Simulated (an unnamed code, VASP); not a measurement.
GaSb: VASP beside the unnamed code

```xyz
2
Lattice="-0.0612 3.0590 3.0590 3.0590 -0.0612 3.0590 2.9978 2.9978 0.0000" Properties=species:S:1:pos:R:3 pbc="T T T"
Sb    4.4967    4.4967    4.5885
Ga    0.0000    0.0000    0.0000
```

Change from the starting cell: strain = -0.04.

Alike in both runs: task single point; functional PBE; k mesh 8 × 8 × 8; occupations fermi-dirac, width 0.05 eV; no spin polarisation.

|  | VASP | unnamed code |
| --- | --- | --- |
| version | VASP 6.6.1 | unnamed code |
| potentials or method | VASP PAW PBE potentials, release 64 (Sb, Ga_d) | unnamed-code PAW |
| plane-wave cutoff (eV) | 520 | 420 |
| valence electrons in the cell | 18 | 28 |

|  | VASP | unnamed code | unnamed code less VASP |
| --- | --- | --- | --- |
| gap on the k mesh at the Fermi level (eV) | 0.06 | 0.06 | -0.001 |
| least direct gap on the mesh (eV) | 0.06 | 0.06 | -0.001 |
| pressure (GPa) | 2.5 | 2.5 | -0.07 |
| largest component of the traceless stress (GPa) | 2.35 | 2.34 | -0.005 |
| rms of the force components (eV/Å) | 0.178 | 0.176 | -0.0020 |

Atom by atom the forces differ by 0.002 eV/Å (rms over components). With one functional, cell and mesh, what is left measures potentials, basis and numerics. The two sets of potentials don't hold the same shells in valence.

Caveats: spin-orbit coupling is left out, which moves the levels of the heavy elements. A k mesh can miss the band edges.

How long it took:

- unnamed code: 3.7 s of wall time on 2 threads of an Arm Neoverse V2, started by `dft run input.yaml --threads 2 --pin off --max-ram 5632MiB --backend cpu --events-out ev --progress --plain --runs-dir out`.

Each time is that of a single run on a shared host, so it is rough. A run may also have computed things that aren't shown. The unnamed code was a development build.
